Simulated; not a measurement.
The calculation used DFT PBE, scalar-relativistic, plane waves, PAW. Settings: cutoff 420 eV, Γ-centred meshes no coarser than 0.19 Å⁻¹ for metals and 0.3 Å⁻¹ for insulators (2π included), Gaussian smearing.

All energies are static (0 K, no zero-point motion). Larger cells and other orderings weren't all tried, so the list isn't exhaustive. For metals, differences of a few meV/atom aren't resolved. Spin–orbit coupling is left out. No run is spin-polarised.

**Question.** Order these relaxed structures of CaSn2Ir by energy, lowest first, with the energy over the lowest of them.
A.

```xyz
8
Lattice="2.1797 -5.4504 0.0000 2.1797 5.4504 0.0000 0.0000 0.0000 7.6643" Properties=species:S:1:pos:R:3 pbc="T T T"
Ca    2.1797   -4.7079    5.7482
Ca    2.1797    4.7079    1.9161
Sn    2.1797   -1.5767    7.3076
Sn    2.1797   -1.5767    4.1889
Sn    2.1797    1.5767    0.3567
Sn    2.1797    1.5767    3.4754
Ir    2.1797    3.1444    5.7482
Ir    2.1797   -3.1444    1.9161
```

B.

```xyz
8
Lattice="3.9020 0.0000 0.0000 -1.9510 3.3793 0.0000 0.0000 0.0000 18.8560" Properties=species:S:1:pos:R:3 pbc="T T T"
Ca    0.0000    2.2528    4.7140
Ca    1.9510    1.1264   14.1420
Sn    0.0000    2.2528    1.4714
Sn    1.9510    1.1264   10.8994
Sn    0.0000    2.2528    7.9566
Sn    1.9510    1.1264   17.3846
Ir    0.0000    0.0000    0.0000
Ir    0.0000    0.0000    9.4280
```

C.

```xyz
4
Lattice="2.2267 1.2856 5.6182 -2.2267 1.2856 5.6182 0.0000 -2.5712 5.6182" Properties=species:S:1:pos:R:3 pbc="T T T"
Ca    0.0000    0.0000    8.4273
Sn    0.0000    0.0000    4.6745
Sn    0.0000    0.0000   12.1802
Ir    0.0000    0.0000    0.0000
```

**Answer.** A (0 meV/atom), C (166 meV/atom), B (604 meV/atom).

Time and hardware: 6 of the runs behind this (PBE cell relaxation) needed 8.3 s to 9.2 min of wall time each (median 76 s), on 1 to 4 threads of Arm Neoverse V1 or Intel Xeon at 2.5 GHz (Skylake/Cascade Lake). Launch command of the longest: `dft run input.yaml --threads 1 --pin off --max-ram 2560MiB --backend cpu --events-out ev --progress --plain --runs-dir out`. The hosts were shared with other jobs. The program was a development build.
